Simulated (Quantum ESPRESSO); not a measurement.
Crystal: CdCl2.

```
Cd Cl
1.0
     1.92500    1.11140    5.82000
    -1.92500    1.11140    5.82000
     0.00000   -2.22280    5.82000
Cd Cl
1 2
Direct
  0.00000 0.00000 0.00000
  0.75000 0.75000 0.75000
  0.25000 0.25000 0.25000
```

Base run:

* Program: Quantum ESPRESSO 7.5
* Functional: LDA
* Potentials or basis: GBRV 1.5 LDA
* Cutoff: 612 eV
* Density cutoff: 4898 eV
* k mesh: 8 × 8 × 8
* Occupations: fermi-dirac, width 0.05 eV
* Spin: no spin polarisation

Its results: band gap on the k mesh 3.06 eV, indirect (least direct gap 3.28 eV); pressure -3.4 GPa; largest force 0.421 eV/Å.

Question: The run is repeated on the same cell with these changes: functional from LDA to PBEsol; potentials or basis from GBRV 1.5 LDA to GBRV 1.5 PBEsol. What comes out?

Answer: Band gap on the k mesh 3.25 eV, indirect (least direct gap 3.48 eV); pressure -1.1 GPa; largest force 0.283 eV/Å.

Caveats: the cell's inner coordinates are idealised or old, which leaves forces on the atoms.

Wall time of the runs with 3 atoms in the input: PBEsol band structure, 3.6 min; LDA band structure, 3.6 min. They ran on 2 MPI ranks of Arm Neoverse V1. The times give a sense of scale, and aren't a controlled comparison. The hosts were shared, so the times are rough.
